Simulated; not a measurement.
Crystal: TlBr.

```xyz
2
Lattice="3.9800 0.0000 0.0000 0.0000 3.9800 0.0000 0.0000 0.0000 3.9800" Properties=species:S:1:pos:R:3 pbc="T T T"
Tl    0.0000    0.0000    0.0000
Br    1.9900    1.9900    1.9900
```

* Program: an electronic-structure code
* Task: relaxation of cell and atoms
* Functional: BLYP
* Dispersion: D4
* Potentials or basis: built-in PAW
* Cutoff: 420 eV (not typed: the program's choice for these potentials)
* k mesh: 7 × 7 × 7
* Occupations: fermi-dirac, width 0.05 eV
* Spin: no spin polarisation

At the start: volume 31.52 Å³/atom.

Q: Where does the relaxation end?

A: It ends after 6 steps and the volume is 35.55 Å³/atom (+12.8 %); space group Pm-3m (No. 221, to 0.05 Å).

The path:
| step | energy change (eV) | largest force (eV/Å) | volume (Å³) |
| --- | --- | --- | --- |
| 1 | 0.0000 | 0.0000 | 63.04 |
| 2 | -0.3184 | 0.0000 | 72.72 |
| 3 | -0.3291 | 0.0000 | 71.90 |
| 4 | -0.3337 | 0.0000 | 71.19 |
| 5 | -0.3338 | 0.0000 | 71.09 |
| 6 | -0.3348 | 0.0000 | 71.09 |

Final structure:
```
Tl Br
1.0
     4.14261    0.00000    0.00000
     0.00000    4.14261    0.00000
     0.00000    0.00000    4.14261
Tl Br
1 1
Direct
  0.00000 0.00000 0.00000
  0.50000 0.50000 0.50000
```

Caveat: the plane-wave basis is chosen anew once the cell has moved, so the energies of steps on either side of that aren't comparable; the volume moved by +13 % from the deposited cell, more than functionals usually miss; the PAW data sets come from PBE, with cores solved anew for the run's functional, which leaves a small shift of forces and pressure.

Run time: the BLYP+D4 cell relaxation behind this (2 atoms in its input) took 11 s of wall time on 2 threads of Intel Xeon at 2.5 GHz (Skylake/Cascade Lake), with a peak memory of 0.36 GiB. Launch command: `dft run input.yaml --threads 2 --pin off --max-ram 5632MiB --backend cpu --events-out ev --progress --plain --runs-dir out`. The host was shared, so the time is rough. The program was a development build.
